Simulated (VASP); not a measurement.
Input of a VASP 6.6.1 run:

POSCAR

```
HgS
1.0
    0.0000000000      2.9258500000      2.9258500000
    2.9258500000      0.0000000000      2.9258500000
    2.9258500000      2.9258500000      0.0000000000
Hg S
1 1
Direct
    0.0000000000      0.0000000000      0.0000000000
    0.7500000000      0.7500000000      0.7500000000
```

The input INCAR.step1:

```
PREC     = Accurate       # precision mode
ENCUT    = 520            # plane-wave cutoff, eV
EDIFF    = 1E-6           # SCF threshold, eV
ISMEAR   = -1             # smearing method
SIGMA    = 0.05           # smearing width, eV
LREAL    = F              # projectors in reciprocal space
LASPH    = T              # aspherical terms in the spheres
NELM     = 100            # most SCF steps
ALGO     = Normal         # electronic algorithm
ISIF     = 2              # what is computed and relaxed
LWAVE    = F              # write WAVECAR
LCHARG   = T              # write CHGCAR
GGA      = PS             # functional
NBANDS   = 16             # bands
```

File KPOINTS.step1:

```
Automatic mesh
0
Gamma
  8 8 8
```

Contents of INCAR.step2:

```
PREC     = Accurate       # precision mode
ENCUT    = 520            # plane-wave cutoff, eV
EDIFF    = 1E-6           # SCF threshold, eV
ISMEAR   = 0              # smearing method
SIGMA    = 0.05           # smearing width, eV
LREAL    = F              # projectors in reciprocal space
LASPH    = T              # aspherical terms in the spheres
NELM     = 100            # most SCF steps
ALGO     = Normal         # electronic algorithm
ISIF     = 2              # what is computed and relaxed
LWAVE    = F              # write WAVECAR
LCHARG   = F              # write CHGCAR
GGA      = PS             # functional
NBANDS   = 16             # bands
ICHARG   = 11             # starting density
```

File KPOINTS.step2:

```
path GXWKGLUWLK,UX
20
line-mode
reciprocal
 0.0000000000  0.0000000000  0.0000000000  G
 0.5000000000  0.0000000000  0.5000000000  X

 0.5000000000  0.0000000000  0.5000000000  X
 0.5000000000  0.2500000000  0.7500000000  W

 0.5000000000  0.2500000000  0.7500000000  W
 0.3750000000  0.3750000000  0.7500000000  K

 0.3750000000  0.3750000000  0.7500000000  K
 0.0000000000  0.0000000000  0.0000000000  G

 0.0000000000  0.0000000000  0.0000000000  G
 0.5000000000  0.5000000000  0.5000000000  L

 0.5000000000  0.5000000000  0.5000000000  L
 0.6250000000  0.2500000000  0.6250000000  U

 0.6250000000  0.2500000000  0.6250000000  U
 0.5000000000  0.2500000000  0.7500000000  W

 0.5000000000  0.2500000000  0.7500000000  W
 0.5000000000  0.5000000000  0.5000000000  L

 0.5000000000  0.5000000000  0.5000000000  L
 0.3750000000  0.3750000000  0.7500000000  K

 0.6250000000  0.2500000000  0.6250000000  U
 0.5000000000  0.0000000000  0.5000000000  X
```

Potentials or basis: VASP PAW PBE potentials, release 64 (Hg, S).

Launch:

```sh
$ cat potpaw_PBE.64/Hg/POTCAR potpaw_PBE.64/S/POTCAR > POTCAR
$ cp INCAR.step1 INCAR
$ cp KPOINTS.step1 KPOINTS
$ mpirun -np 1 vasp_std > vasp.out
$ cp INCAR.step2 INCAR
$ cp KPOINTS.step2 KPOINTS
$ mpirun -np 1 vasp_std > vasp.out
```

Q: Predict the band gap along the path.

A: None (metal or under the smearing width).

Levels at the corners of the path, in eV from the Fermi level:
| point | band 7 | band 8 | band 9 | band 10 | band 11 | band 12 |
| --- | --- | --- | --- | --- | --- | --- |
| Γ | -0.61 | -0.06 | -0.06 | -0.06 | 5.87 | 5.87 |
| X | -4.98 | -2.43 | -2.43 | 3.10 | 3.22 | 8.34 |
| X | -4.98 | -2.43 | -2.43 | 3.10 | 3.22 | 8.34 |
| W | -5.27 | -2.94 | -2.43 | 3.74 | 5.14 | 6.60 |
| W | -5.27 | -2.94 | -2.43 | 3.74 | 5.14 | 6.60 |
| K | -5.22 | -2.99 | -1.97 | 3.21 | 4.56 | 7.94 |
| K | -5.22 | -2.99 | -1.97 | 3.21 | 4.56 | 7.94 |
| Γ | -0.61 | -0.06 | -0.06 | -0.06 | 5.87 | 5.87 |
| Γ | -0.61 | -0.06 | -0.06 | -0.06 | 5.87 | 5.87 |
| L | -5.66 | -1.05 | -1.05 | 1.45 | 6.62 | 6.62 |
| L | -5.66 | -1.05 | -1.05 | 1.45 | 6.62 | 6.62 |
| U | -5.22 | -2.99 | -1.97 | 3.21 | 4.56 | 7.94 |
| U | -5.22 | -2.99 | -1.97 | 3.21 | 4.56 | 7.94 |
| W | -5.27 | -2.94 | -2.43 | 3.74 | 5.14 | 6.60 |
| W | -5.27 | -2.94 | -2.43 | 3.74 | 5.14 | 6.60 |
| L | -5.66 | -1.05 | -1.05 | 1.45 | 6.62 | 6.62 |
| L | -5.66 | -1.05 | -1.05 | 1.45 | 6.62 | 6.62 |
| K | -5.22 | -2.99 | -1.97 | 3.21 | 4.56 | 7.94 |
| U | -5.22 | -2.99 | -1.97 | 3.21 | 4.56 | 7.94 |
| X | -4.98 | -2.43 | -2.43 | 3.10 | 3.22 | 8.34 |

Caveat: the log is that of the step along the path at fixed density, whose energy, stress, charges and moments have no meaning; spin-orbit coupling is left out, which moves the levels of the heavy elements.

The PBEsol band structure behind this (2 atoms in its input) took 78 s of wall time on one MPI rank of Intel Xeon Platinum 8259CL (Skylake/Cascade Lake). The host was shared with other jobs, which can slow a run.
